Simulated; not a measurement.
I need a calculation of the dielectric tensor and Born charges of NaYS2, space group R-3m. Use the DFT code, driven from Python. Settings: PBEsol, PAW, cutoff 422 eV, 6×6×6 k-points, fixed occupations, D3BJ dispersion.

Contents of `POSCAR_nays2`:
```text
NaYS2
1.0
   1.98020000    1.14326900    6.62233333
  -1.98020000    1.14326900    6.62233333
   0.00000000   -2.28653801    6.62233333
Na Y S
1 1 2
Direct
   0.00000000    0.00000000    0.00000000
   0.50000000    0.50000000    0.50000000
   0.24260000    0.24260000    0.24260000
   0.75740000    0.75740000    0.75740000
```

`eps_nays2.py`:
```python
'''Response of NaYS2 to an electric field.'''

import dft as az
from ase.io import read
import numpy as np


def main() -> None:
    atoms = read('POSCAR_nays2', format='vasp')
    crystal = az.Crystal.from_ase(atoms)

    # an insulator: whole occupations
    calculation = crystal.calculation()
    calculation = calculation.functional('pbesol', dispersion='D3(BJ)')
    calculation = calculation.basis(31 * az.Ry)
    calculation = calculation.kpoints(6, 6, 6)
    calculation = calculation.occupations('fixed')
    calculation = calculation.dielectric()
    outcome = calculation.run(threads=1)
    response = outcome.dielectric
    eps = np.asarray(response.eps_inf)

    print('eps_inf')
    print(np.round(eps, 3) + 0.0)
    for index, (site, z) in enumerate(zip(outcome.lattice.sites, response.zstar_e)):
        print('Born charge tensor of', site.symbol, index)
        print(np.round(z, 3) + 0.0)
    print(f'charge neutrality missed by {response.zstar_sum_residual_pre_e:.4f} e before the sum rule')


if __name__ == '__main__':
    main()
```

```console
$ python eps_nays2.py
eps_inf
[[5.803 0.    0.   ]
 [0.    5.803 0.   ]
 [0.    0.    4.413]]
Born charge tensor of Na 0
[[1.071 0.    0.   ]
 [0.    1.071 0.   ]
 [0.    0.    1.646]]
Born charge tensor of Y 1
[[4.231 0.    0.   ]
 [0.    4.231 0.   ]
 [0.    0.    1.945]]
Born charge tensor of S 2
[[-2.651  0.     0.   ]
 [ 0.    -2.651  0.   ]
 [ 0.     0.    -1.795]]
Born charge tensor of S 3
[[-2.651  0.     0.   ]
 [ 0.    -2.651  0.   ]
 [ 0.     0.    -1.795]]
charge neutrality missed by 0.0020 e before the sum rule
```

Caveats:
- No spin polarisation was allowed.
- The Fermi level of a run with fixed occupations marks the highest occupied state on its mesh, not mid-gap.
- Averages over directions belong to no single polarisation, least of all in layered crystals.
- The starting cell is as deposited in a crystallographic database; the results hold for this polymorph, which needn't be the stable one.
- This is the electronic (clamped-ion) response; a semilocal gap that is too small tends to raise it. The typed mesh is that of the SCF; the response is solved on denser meshes that the run picks.
- Hardware and time: 2.3 min on 1 thread of Arm Neoverse V1 (shared host), peak memory 1.1 GiB.
